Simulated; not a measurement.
# CrTe2: a prediction, then the measurements

Method: DFT r2SCAN, scalar-relativistic, plane waves, PAW.

Plane waves to 500 eV, a k mesh through Γ of 12×12×8 on the computed 3-atom cell and Gaussian smearing (0.10 eV); collinear spin from starting moments 3.29 -0.21 -0.21 μB.

Relaxed structure, symmetry kept:

```cif
data_structure
_symmetry_space_group_name_H-M 'P-3m1'
_symmetry_Int_Tables_number 164
_cell_length_a 3.8573
_cell_length_b 3.8573
_cell_length_c 6.2535
_cell_angle_alpha 90.000
_cell_angle_beta 90.000
_cell_angle_gamma 120.000
_cell_volume 80.58
loop_
_atom_site_label
_atom_site_type_symbol
_atom_site_symmetry_multiplicity
_atom_site_Wyckoff_symbol
_atom_site_fract_x
_atom_site_fract_y
_atom_site_fract_z
_atom_site_occupancy
Cr1 Cr 1 b 0.00000 0.00000 0.50000 1
Te1 Te 2 d 0.33333 0.66667 0.25353 1
```

```json
{
 "Space group": "P-3m1 (No. 164)",
 "Volume per atom": "26.86 Å³",
 "Formation energy from the elements' standard states (uncorrected)": "-0.362 eV/atom",
 "Generalised Kohn–Sham band gap": "none (metal)",
 "Density of states at the Fermi level": "1.33 states/eV per cell",
 "Löwdin character within 0.5 eV of the Fermi level": "Te 5p 70 %, Cr 3d 25 %",
 "Bader charges (e)": "Cr (1 in the cell) 0.94, Te (2 in the cell) -0.47",
 "Total moment": "2.59 μB per cell",
 "Site moments (μB; atoms counted from 1 over the whole cell)": "Cr (atom 1) 2.99, Te (atom 2) -0.19, Te (atom 3) -0.19"
}
```

The state reached may not be the lowest one. Spin-orbit coupling is left out, which matters for the bands of heavy elements. The cell holds one magnetic atom, so it can only be ferromagnetic; an antiferromagnetic order may lie lower. The cell holds layers, and where no dispersion correction was added their binding is poorly described.

Only this magnetic start was tried.

**Experimental background.**

“Room-temperature intrinsic ferromagnetism in epitaxial CrTe2 ultrathin films”, 2021, pmc:8093203 quotes, for a bulk crystal of CrTe2: lattice constant a 3.79 Å.

A measured lattice constant a of CrTe2 is 3.79 Å (quoted in the paper above); the calculated 3.857 Å misses it by +1.8 %. The measured value has few digits, which limits the comparison. The calculation is for 0 K without zero-point motion. The calculated magnetic order may not be the real one, and cell, gap and energy hang on it, so these differences aren't the functional's alone.

Cost: 1 run of about 4.1 core-minutes, on Arm Neoverse V1 (shared hosts).